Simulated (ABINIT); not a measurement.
Here is an ABINIT 10.8.3 (patched build) calculation.

Contents of run.abi:

```
# Pseudopotentials
pp_dirpath "./"
pseudos "Cr.GGA_PBE-JTH.xml"

# Structure
acell 3*1.0
rprim
     5.1287167022     0.0000000000     0.0000000000
    -2.5643583511     4.4415989530     0.0000000000
     0.0000000000     0.0000000000     8.3336922096
ntypat 1
znucl 24
natom 2
typat 1 1
xred
     0.6666666667     0.3333333333     0.7500000000
     0.3333333333     0.6666666667     0.2500000000

# Plane-wave basis
ecut 23.0
pawecutdg 45.0

# k points
kptopt 1
ngkpt 11 11 6
nshiftk 1
shiftk 0.0 0.0 0.0

# Exchange and correlation
ixc 11

# Bands and occupations
nband 20
occopt 3
tsmear 0.05 eV

# Spin
nsppol 2
spinat
     0.0000000000     0.0000000000     3.0000000000
     0.0000000000     0.0000000000     3.0000000000

# SCF cycle
nstep 100
tolvrs 1.0e-9

# Output
iomode 3
prtwf 0
prtden 0
prteig 0
prtebands 0
enunit 1
```

Potentials or basis: JTH PAW PBE v2.0.

Launch:

```console
$ abinit run.abi > log 2>&1
```

Q: Estimate the site moments.

A: Cr +0.75 μB.

Q: Predict the net moment.

A: 1.71 μB per cell.

Q: What does it give for the band gap on the k mesh?

A: None (metal or under the smearing width).

Stress tensor (GPa, compression positive):
```
-26.88   0.00   0.00
  0.00 -26.88   0.00
  0.00   0.00 -22.42
```

Caveat: so large a pressure means that the cell lies far from this level's equilibrium, or that cutoff or potentials fall short.

The PBE single point behind this (2 atoms in its input) took 4.7 min (wall time) on one thread of Intel Xeon at 2.5 GHz (Skylake/Cascade Lake). The host was shared with other jobs.
